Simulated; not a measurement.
## CuNi under changes of volume

One of the cells (10.826 Å³/atom); the others are scaled copies at fixed shape and fractional positions:

```
Cu Ni
1.0
     1.23899    0.71533    4.07152
    -1.23899    0.71533    4.07152
     0.00000   -1.43066    4.07152
Cu Ni
1 1
Cartesian
  0.0000 0.0000 0.0000
  0.0000 0.0000 6.1073
```

The cell comes from a database or a generator and needn't be the stable form of this composition.

```yaml
Program: an electronic-structure code
Functional: PBE
Potentials_or_basis: all-electron LAPW, scalar-relativistic
Cutoff: 341 eV (chosen from the basis error)
Basis_error_allowed: 0.0005 eV/atom
k_mesh: 12 × 12 × 12
Occupations: fermi-dirac, width 0.05 eV
Spin: collinear spin, ferromagnetic start
Starting_moments: "[0.6, 1.0] μB"
```

| volume (Å³/atom) | energy over the lowest point (meV/atom) | pressure (GPa) |
| --- | --- | --- |
| 10.176 | ? | ? |
| 10.393 | 46.97 | 18.0 |
| 10.609 | 26.22 | 12.9 |
| 10.826 | 11.93 | 8.4 |
| 11.042 | 3.40 | 4.4 |
| 11.259 | 0.00 | 0.8 |
| 11.475 | 1.19 | -2.4 |

Question: What does the run at 10.176 Å³/atom give?

Answer: Energy over the lowest point 74.95 meV/atom; pressure 23.6 GPa.

Worked out: A Birch-Murnaghan fit of order 3 (a polynomial in V^(-2/3)) to the other rows has its minimum at 11.31 Å³/atom with B0 = V·E''(V) = 172 GPa and B' = 5.1 at fixed shape and positions, which overstates the stiffness. It gives 75.09 meV/atom at 10.176 Å³/atom, against the run's 74.95, and -dE/dV = 23.7 GPa, against 23.6.

Energies are extrapolated to zero smearing.

Caveats: the starting moments weren't kept.

Timing: 7 timed runs behind this (PBE single point; inputs of 2 atoms) needed 80 s to 1.8 min of wall time each (median 85 s), on 2 threads of Arm Neoverse V1. Launch command: `dft run input.yaml --threads 2 --pin off --max-ram 6144MiB --backend cpu --events-out ev --progress --plain --runs-dir out`. The hosts were shared, and the program was a development build.
